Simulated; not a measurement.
The system is SrCo2As2.

```xyz
5
Lattice="-1.9908 1.9908 5.7244 1.9908 -1.9908 5.7244 1.9908 1.9908 -5.7244" Properties=species:S:1:pos:R:3 pbc="T T T"
Sr    0.0000    0.0000    0.0000
As    0.0000    0.0000    7.4262
As    0.0000    0.0000    4.0226
Co    1.9908    0.0000    2.8622
Co    0.0000    1.9908    2.8622
```

The cell is a database's computed one.

- Program: an electronic-structure code
- Task: relaxation of cell and atoms
- Functional: RPBE
- Potentials or basis: built-in PAW
- Cutoff: 420 eV (not typed: the program's choice for these potentials)
- k mesh: 9 × 9 × 9
- Occupations: fermi-dirac, width 0.05 eV
- Spin: collinear spin, ferromagnetic start
- Starting moments: [0.0, 0.0, 0.0, 2.0, 2.0] μB

At the start: volume 18.15 Å³/atom.

Where does the relaxation end?

It ends after 6 steps and the volume is 18.98 Å³/atom (+4.6 %); space group I4/mmm (No. 139, to 0.05 Å); moment 1.11 μB per cell.

The path:
| step | energy change (eV) | largest force (eV/Å) | volume (Å³) |
| --- | --- | --- | --- |
| 1 | 0.0000 | 0.6903 | 90.75 |
| 2 | -0.0641 | 0.3505 | 94.22 |
| 3 | -0.0752 | 0.0306 | 94.63 |
| 4 | -0.0754 | 0.0000 | 94.88 |
| 5 | -0.0754 | 0.0018 | 94.89 |
| 6 | -0.0769 | 0.0013 | 94.89 |

Final structure:
```
CELL_PARAMETERS angstrom
-2.00909 2.00909 5.87688
2.00909 -2.00909 5.87688
2.00909 2.00909 -5.87688
ATOMIC_POSITIONS crystal
Sr 0.00000 0.00000 0.00000
As 0.64668 0.64668 0.00000
As 0.35332 0.35332 0.00000
Co 0.25000 0.75000 0.50000
Co 0.75000 0.25000 0.50000
```

Caveat: the plane-wave basis is chosen anew once the cell has moved, so the energies of steps on either side of that aren't comparable; the PAW data sets come from PBE, with cores solved anew for the run's functional, which leaves a small shift of forces and pressure.

The RPBE cell relaxation behind this (5 atoms in its input) took 1.9 min of wall time on 2 threads of Intel Xeon 6975P-C (Granite Rapids), with a peak memory of 0.78 GiB. Launch command: `dft run input.yaml --threads 2 --pin off --max-ram 5632MiB --backend cpu --events-out ev --progress --plain --runs-dir out`. The host was shared, and the program was a development build.
